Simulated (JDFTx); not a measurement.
## TiTe: single point with PBEsol

TiTe:

```xyz
4
Lattice="3.8420 0.0000 0.0000 -1.9210 3.3273 0.0000 0.0000 0.0000 6.4030" Properties=species:S:1:pos:R:3 pbc="T T T"
Te    1.9648    1.1090    4.8434
Te    0.0249    2.2165    1.5773
Ti    0.0152    0.0111    3.1929
Ti   -0.0356   -0.0064    0.0083
```

The cell isn't the ideal one: atoms moved at random, drawn with an rms of 0.05 Å.

```json
{
  "Program": "JDFTx 1.7.0 (patched build)",
  "Task": "single point",
  "Functional": "PBEsol",
  "Potentials or basis": "PseudoDojo-SR-PBEsol-0.4.1-standard with smoothed tails",
  "Cutoff": "1143 eV",
  "Density cutoff": "9143 eV",
  "k mesh": "8 × 8 × 4",
  "Occupations": "fermi-dirac, width 0.05 eV",
  "Spin": "no spin polarisation",
  "Local potential set to -Z/r beyond": "6 bohr",
  "Density cutoff over wavefunction cutoff": "8",
  "Max SCF steps": "100",
  "SCF threshold on the energy": "1e-09 Ha",
  "Solver of the electrons": "scf",
  "Further solve for the empty bands": "yes"
}
```

The pressure is 3.9 GPa and the largest force is 0.677 eV/Å. The band gap on the k mesh is none (metal or under the smearing width).

Forces on the atoms (eV/Å):
```
Te  -0.419  0.041 -0.530
Te  -0.242  0.010  0.408
Ti   0.051 -0.105  0.148
Ti   0.610  0.054 -0.026
```

Stress tensor (GPa, compression positive):
```
 2.05 -0.30  0.02
-0.30  2.02 -0.15
 0.02 -0.15  7.57
```

Levels at points of the mesh, in eV from the Fermi level:
```tsv
k point	band 24	band 25	band 26	band 27	band 28	band 29	band 30	band 31	band 32	band 33
(0.00, 0.00, 0.00)	-1.69	-1.13	-0.96	-0.94	-0.52	-0.50	-0.43	-0.38	0.97	0.98
(0.00, 0.00, 0.50)	-3.01	-2.83	-2.79	-0.09	-0.08	-0.03	-0.01	0.21	0.35	2.44
(0.00, 0.50, 0.00)	-4.53	-3.83	-3.06	-1.90	-0.09	0.55	0.71	0.81	1.13	1.40
(0.00, 0.50, 0.50)	-3.83	-3.50	-3.45	-0.95	-0.91	0.82	0.87	1.04	1.10	1.71
(0.50, 0.00, 0.00)	-4.51	-3.85	-3.05	-1.92	-0.07	0.55	0.71	0.82	1.13	1.40
(0.50, 0.00, 0.50)	-3.81	-3.50	-3.47	-0.94	-0.92	0.82	0.87	1.05	1.11	1.70
(0.50, 0.50, 0.00)	-4.52	-3.83	-3.05	-1.92	-0.09	0.56	0.71	0.81	1.13	1.39
(0.50, 0.50, 0.50)	-3.83	-3.54	-3.41	-0.98	-0.88	0.82	0.86	1.04	1.09	1.70
```

Wall time 25 min on 1 thread of Intel(R) Xeon(R) 6975P-C (Granite Rapids) (shared host), peak memory 1.7 GiB.

Caveat: the empty levels aren't tightly converged. The run has no spin-orbit coupling, so splittings on Te are missing.
